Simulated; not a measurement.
# InSe: ideal fracture toughness from elastic constants and surface energies

Plane-wave DFT with scalar-relativistic PAW potentials. The crystal relaxes under PBE to C2/m with a = 11.497 Å, b = 4.127 Å, c = 5.680 Å, β = 108.3°, 31.98 Å³/atom. No spin polarisation.

Elastic constants with relaxed ions (PBEsol, cell C2/m with a = 11.749 Å, b = 4.111 Å, c = 4.564 Å, β = 110.6°, 420 eV, 8×8×6 k points) give Hill averages B = 31 GPa, G = 17 GPa, E = 44 GPa and ν = 0.262. Slabs with like faces (PBE+D3(BJ)) give, in J/m²:
```tsv
face, outer plane	planes	as cut	relaxed
(001) Se	9	0.30	0.28
```

Task: Estimate the Griffith toughness for cleavage on the cheapest of these faces, and the stress that breaks a crystal with an inner crack of half-length 1 μm.

Result: The cheapest face computed is (001) Se, γ = 0.28 J/m². A crack makes two faces, so G_c = 2γ = 0.55 J/m². In plane strain K_Ic = √(2γE/(1 − ν²)) = 0.16 MPa √m (0.17 with the unrelaxed γ). With σ_f = K_Ic/√(πa) and a = 1 μm the crystal breaks at 91 MPa. The estimate takes isotropic averages for a single crystal and only the faces computed, and it counts no plastic work. Pugh's ratio G/B = 0.57 is near the rule of thumb of 0.57 and decides nothing.

The cell holds layers, and where no dispersion correction was added their binding is poorly described.

The reference crystal is a form of InSe, which isn't its usual structure.

Wall time of the runs, where recorded: PBE cell relaxation (4 atoms), 22 s on 2 threads; PBE+D3(BJ) single point (12 atoms), 4.8 min on one thread; PBE+D3(BJ) cell relaxation (4 atoms), 5.2 min on one thread; PBE+D3(BJ) relaxation (12 atoms), 20 min on one thread. They ran on various Intel Xeon processors. The times give a sense of scale, and aren't a controlled comparison. The hosts were shared, and the program was a development build.
